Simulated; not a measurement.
## YN: stationary points along a deformation path

These are results of DFT PBE, scalar-relativistic, plane waves, PAW, not measurements. Cutoff 420 eV, Γ-centred 14×14×14 k-points, Gaussian smearing of 0.03 eV. No spin polarisation. Energies are free energies at this smearing, counted from the undisturbed cell; pressure is positive in compression.

The undisturbed cell (relaxed at this level):

```
Y N
1.0
     0.00000    2.45293    2.45293
     2.45293    0.00000    2.45293
     2.45293    2.45293    0.00000
Y N
1 1
Direct
  0.00000 0.00000 0.00000
  0.50000 0.50000 0.50000
```

At fixed volume and fractional coordinates, lengths along (0.577, 0.577, 0.577) are scaled against those across it; ρ is that ratio over its starting value. V = 14.759 Å³/atom. Δσ is the stress along the axis less the mean stress across it (compression positive).

| ρ | ΔE (meV/atom) | Δσ (GPa) | space group |
| --- | --- | --- | --- |
| 0.500 | 983.8 | 0.00 | Pm-3m |
| 0.600 | 836.3 | 22.66 | R-3m |
| 0.710 | 539.0 | 33.88 | R-3m |
| 0.850 | 165.2 | 29.23 | R-3m |
| 0.930 | 37.1 | 15.91 | R-3m |
| 1.000 | 0.0 | 0.00 | Fm-3m |
| 1.080 | 48.5 | -21.18 | R-3m |
| 1.200 | 293.1 | -55.11 | R-3m |
| 1.410 | 1086.3 | -100.88 | R-3m |
| 1.700 | 2304.8 | -98.09 | R-3m |
| 2.000 | 3236.0 | -93.56 | R-3m |

Question: How does the stress give the slope of the energy, and where is the energy stationary?

Answer: Along the path d ln(length) is 2/3 d ln ρ on the axis and −1/3 d ln ρ across it, so dE/d ln ρ = −(2/3) V Δσ: the energy falls with ρ where Δσ is positive. Δσ vanishes or changes sign at ρ = 0.500 (Pm-3m, an end of the scan), at 983.8 meV/atom; at ρ = 1.000 (Fm-3m), a minimum at 0.0 meV/atom. Pairs of stationary points between two samples would go unseen, and could change a minimum read from distant neighbours into a maximum. At ρ = 0.500, 1.000 the cell is cubic, where symmetry alone makes the stress isotropic and the slope zero.

Question: Which shear constant sets the curvature at ρ = 1?

Answer: For a cubic crystal E/V = (2/3) C (ln ρ)² with C = C44, so Δσ = −2C ln ρ. The parabola of Δσ against ln ρ through ρ = 0.930, 1 and 1.080 gives C ≈ 123 GPa with the ions clamped, rough because the steps are large.

The gap closes along the scan, which can put kinks into the curve.

Timing: 10 of the runs behind this (PBE single point; inputs of 2 atoms) took 2.2 to 7 s of wall time each (median 5.7 s), on one thread (processor not recorded). The program was a development build.
